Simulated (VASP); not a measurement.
# CuAu3 (Pm-3m) in VASP: single point with PBE

Aim: the single point of CuAu3 with PBE.

All numbers are computed with VASP 6.6.1; they aren't measurements. Logs are shortened: lines on timing, memory, paths and dates and some standing lists are left out, and cuts for length are marked.

### Step 1. The structure

It takes space group Pm-3m (No. 221, cubic). The conventional cell has a = 4.003 Å, b = 4.003 Å, c = 4.003 Å, α = 90.00°, β = 90.00°, γ = 90.00°. Around Au (site symmetry 4/mmm) lie 8 Au at 2.83 Å and 4 Cu at 2.83 Å. Cu (site symmetry m-3m) is surrounded by 12 Au at 2.83 Å.

### Step 2. Single point, PBE

File INCAR:

```
SYSTEM = CuAu3
ALGO = Fast
EDIFF = 1E-7
ENCUT = 520
GGA = PE
ISIF = 2
ISMEAR = -1
LASPH = .True.
LCHARG = .False.
LREAL = .False.
LWAVE = .False.
NBANDS = 30
NELM = 100
PREC = Accurate
SIGMA = 0.1
```

File KPOINTS:

```
k-points
0
Gamma
  8 8 8
  0 0 0
```

File POSCAR:

```
CuAu3
1.0
    4.0025710000      0.0000000000      0.0000000000
    0.0000000000      4.0025710000      0.0000000000
    0.0000000000      0.0000000000      4.0025710000
Au Cu
3 1
Direct
    0.0000000000      0.5000000000      0.5000000000
    0.5000000000      0.0000000000      0.5000000000
    0.5000000000      0.5000000000      0.0000000000
    0.0000000000      0.0000000000      0.0000000000
```

Potentials or basis: VASP PAW PBE potentials, release 64 (Au, Cu).

Command:

```sh
cat potpaw_PBE.64/Au/POTCAR potpaw_PBE.64/Cu/POTCAR > POTCAR
mpirun -np 1 vasp_std > vasp.out
```

OUTCAR:

```text
SYSTEM = CuAu3
   EDIFF = 1E-7
   ENCUT = 520
   GGA = PE
   ISIF = 2
   ISMEAR = -1
   LASPH = .True.
   LREAL = .False.
   NELM = 100
   PREC = Accurate

 ion  position               nearest neighbor table
   1  0.000  0.500  0.500-   2 2.83   3 2.83   4 2.83   3 2.83   4 2.83   2 2.83   4 2.83   4 2.83
                             2 2.83   3 2.83   3 2.83   2 2.83
   2  0.500  0.000  0.500-   1 2.83   3 2.83   4 2.83   3 2.83   4 2.83   1 2.83   3 2.83   3 2.83
                             1 2.83   4 2.83   4 2.83   1 2.83
   3  0.500  0.500  0.000-   1 2.83   2 2.83   4 2.83   1 2.83   2 2.83   2 2.83   4 2.83   2 2.83
                             1 2.83   4 2.83   1 2.83   4 2.83
   4  0.000  0.000  0.000-   1 2.83   2 2.83   3 2.83   1 2.83   2 2.83   1 2.83   3 2.83   1 2.83
                             2 2.83   3 2.83   2 2.83   3 2.83

  LATTYP: Found a simple cubic cell.
 ALAT       =     4.0025710000

  Lattice vectors:

 A1 = (   4.0025710000,   0.0000000000,   0.0000000000)
 A2 = (   0.0000000000,   4.0025710000,   0.0000000000)
 A3 = (   0.0000000000,   0.0000000000,   4.0025710000)

Analysis of symmetry for initial positions (statically):
=====================================================================
 Subroutine PRICEL returns:
 Original cell was already a primitive cell.

 Routine SETGRP: Setting up the symmetry group for a
 simple cubic supercell.

 Subroutine GETGRP returns: Found 48 space group operations
 (whereof 48 operations were pure point group operations)
 out of a pool of 48 trial point group operations.

The static configuration has the point symmetry O_h .

Analysis of symmetry for dynamics (positions and initial velocities):
=====================================================================
 Subroutine PRICEL returns:
 Original cell was already a primitive cell.

 Routine SETGRP: Setting up the symmetry group for a
 simple cubic supercell.

 Subroutine GETGRP returns: Found 48 space group operations
 (whereof 48 operations were pure point group operations)
 out of a pool of 48 trial point group operations.

The dynamic configuration has the point symmetry O_h .

 Subroutine INISYM returns: Found 48 space group operations
 (whereof 48 operations are pure point group operations),
 and found     1 'primitive' translations
[... 95 lines left out ...]
   LSORBIT =      F    spin-orbit coupling
   LASPH  =      T    aspherical Exc in radial PAW
   ENCUT  =  520.0 eV  38.22 Ry    6.18 a.u.   7.44  7.44  7.44*2*pi/ulx,y,z
   NELM   =    100;   NELMIN=  2; NELMDL= -5     # of ELM steps
   EDIFF  = 0.1E-06   stopping-criterion for ELM
   LREAL  =      F    real-space projection
   EDIFFG = 0.1E-05   stopping-criterion for IOM
   NSW    =      0    number of steps for IOM
   IBRION =     -1    ionic relax: 0-MD 1-quasi-New 2-CG
   NFREE  =      0    steps in history (QN), initial steepest desc. (CG)
   ISIF   =      2    stress and relaxation
   ISYM   =      2    0-nonsym 1-usesym 2-fastsym
   POTIM  = 0.5000    time-step for ionic-motion
   TEBEG  =    0.0;   TEEND  =   0.0 temperature during run
   PSTRESS=    0.0 pullay stress
   NELECT =      44.0000    total number of electrons
   NUPDOWN=      -1.0000    fix difference up-down
   EMIN   =  10.00;   EMAX   =-10.00  energy-range for DOS
   EFERMI =   0.00;   METHOD = LEGACY
   ISMEAR =    -1;   SIGMA  =   0.10  broadening in eV -4-tet -1-fermi 0-gaus
   EFERMI_NEDOS =   21; number of points for ismear=-14 and -15
   IALGO  =     68    algorithm
   IMIX   =      4    mixing-type and parameters
     AMIX     =   0.40;   BMIX     =  1.00
     AMIX_MAG =   1.60;   BMIX_MAG =  1.00
  volume/ion in A,a.u.               =      16.03       108.18
  Fermi-wavevector in a.u.,A,eV,Ry     =   1.443954  2.728677 28.368188  2.085003
  Thomas-Fermi vector in A             =   2.562303
   LORBIT       =      0    0 simple, 1 ext, 2 COOP (PROOUT), +10 PAW based schemes
   GGA     = PE    functional components
   LHFCALC =     F    Hartree Fock is set to
   AEXX    =    0.0000 exact exchange contribution
   IVDW    =     0    specifies the selected vdW correction
   LEPSILON=     F    determine dielectric tensor
   LRPA    =     F    only Hartree local field effects (RPA)
 non-spin polarized calculation
 RMM-DIIS sequential band-by-band and
  energy-cutoff  :      520.00
  volume of cell :       64.12
 maximum number of plane-waves:      1751
 NGX is ok and might be reduce to    30
   NGX = 15   NGY = 15   NGZ = 15

 number of electron      44.0000031 magnetization

 Free energy of the ion-electron system (eV)
  ---------------------------------------------------
  ext. energy  EPLUGINS =         0.00000000
  ---------------------------------------------------
  free energy    TOTEN  =       -13.47580258 eV

  energy without entropy =      -13.43519647  energy(sigma->0) =      -13.45549953

 E-fermi :   8.9904     XC(G=0): -12.6020

 val. band max:        8.9901265715   @ k =   0.3750   0.3750   0.1250
 cond. band min:       9.0913341701   @ k =   0.3750   0.3750   0.2500
 fundamental gap:      0.1012075986
 Fermi energy:         8.9904196517

 k-point     1 :       0.0000    0.0000    0.0000
  band No.  band energies     occupation
      1      -0.8054      2.00000
      2       1.6137      2.00000
      3       2.4155      2.00000
      4       2.4155      2.00000
      5       2.4155      2.00000
      6       2.5280      2.00000
[... 781 lines left out ...]
     29      19.3384      0.00000
     30      20.0483      0.00000

 [... further k-points ...]

------------------------ aborting loop because EDIFF is reached ----------------------------------------

  FORCE on cell =-STRESS in cart. coord.  units (eV):
  Direction    XX          YY          ZZ          XY          YZ          ZX
  --------------------------------------------------------------------------------------
  -------------------------------------------------------------------------------------
  Total        2.0243478      2.0243478      2.0243478      0.0000000      0.0000000      0.0000000
  in kB       50.5799716     50.5799716     50.5799716      0.0000000      0.0000000      0.0000000
  external PRESSURE =      50.5799716 kB  Pullay stress =       0.0000000 kB

 VOLUME and BASIS-vectors are now :
 -----------------------------------------------------------------------------
  energy-cutoff  :      520.00
  volume of cell :       64.12
      direct lattice vectors                 reciprocal lattice vectors
     4.002571000  0.000000000  0.000000000     0.249839416  0.000000000  0.000000000
     0.000000000  4.002571000  0.000000000     0.000000000  0.249839416  0.000000000
     0.000000000  0.000000000  4.002571000     0.000000000  0.000000000  0.249839416

 POSITION                                       TOTAL-FORCE (eV/Angst)
 -----------------------------------------------------------------------------------
      0.00000      2.00129      2.00129         0.000000      0.000000      0.000000
      2.00129      0.00000      2.00129         0.000000      0.000000      0.000000
      2.00129      2.00129      0.00000         0.000000      0.000000      0.000000
      0.00000      0.00000      0.00000         0.000000      0.000000      0.000000
 -----------------------------------------------------------------------------------
    total drift:                               -0.000000      0.000000     -0.000000

  FREE ENERGIE OF THE ION-ELECTRON SYSTEM (eV)
  ---------------------------------------------------
  free  energy   TOTEN  =       -13.4758025841 eV

  energy  without entropy=      -13.4351964663  energy(sigma->0) =      -13.45549953
```

OSZICAR:

```text
N       E                     dE             d eps       ncg     rms          rms(c)
DAV:   1     0.359553864085E+03    0.35955E+03   -0.21701E+04  2148   0.182E+03
DAV:   2     0.735797566692E+01   -0.35220E+03   -0.32821E+03  2254   0.389E+02
DAV:   3    -0.144736355844E+02   -0.21832E+02   -0.20788E+02  2340   0.101E+02
DAV:   4    -0.148950920798E+02   -0.42146E+00   -0.42083E+00  2370   0.129E+01
DAV:   5    -0.149081286388E+02   -0.13037E-01   -0.13036E-01  2890   0.247E+00    0.173E+01
RMM:   6    -0.138183973046E+02    0.10897E+01   -0.54521E+00  2255   0.276E+01    0.919E+00
RMM:   7    -0.138418906756E+02   -0.23493E-01   -0.38915E+00  2333   0.196E+01    0.109E+01
RMM:   8    -0.135001613526E+02    0.34173E+00   -0.99718E-01  2290   0.119E+01    0.388E+00
RMM:   9    -0.135155040712E+02   -0.15343E-01   -0.31540E-01  2365   0.679E+00    0.205E+00
RMM:  10    -0.134751495248E+02    0.40355E-01   -0.15296E-01  2474   0.424E+00    0.347E-01
RMM:  11    -0.134762825121E+02   -0.11330E-02   -0.20938E-02  2560   0.897E-01    0.241E-01
RMM:  12    -0.134763701052E+02   -0.87593E-04   -0.23683E-03  2841   0.373E-01    0.206E-01
RMM:  13    -0.134760244595E+02    0.34565E-03   -0.39341E-03  2448   0.696E-01    0.135E-01
RMM:  14    -0.134757864519E+02    0.23801E-03   -0.65709E-04  2404   0.302E-01    0.216E-02
RMM:  15    -0.134758016949E+02   -0.15243E-04   -0.18996E-04  2898   0.770E-02    0.131E-02
RMM:  16    -0.134758031607E+02   -0.14658E-05   -0.17419E-05  2826   0.248E-02    0.106E-02
RMM:  17    -0.134758026168E+02    0.54389E-06   -0.19515E-06  2349   0.133E-02    0.101E-02
RMM:  18    -0.134758025841E+02    0.32703E-07   -0.98972E-07  1974   0.102E-02
   1 F= -.13475803E+02 E0= -.13455500E+02  d E =-.406061E-01
```

Run time: 45 s. Hardware: 1 thread of AMD EPYC 9R45 (Zen 5), shared host; peak memory 0.17 GiB.

Results:

```yaml
Free_energy: -13.4758 eV
Pressure: 5.1 GPa
Band_gap_on_the_k_mesh: none (metal or under the smearing width)
```

Spin-orbit coupling is left out, which matters for the levels of Au.
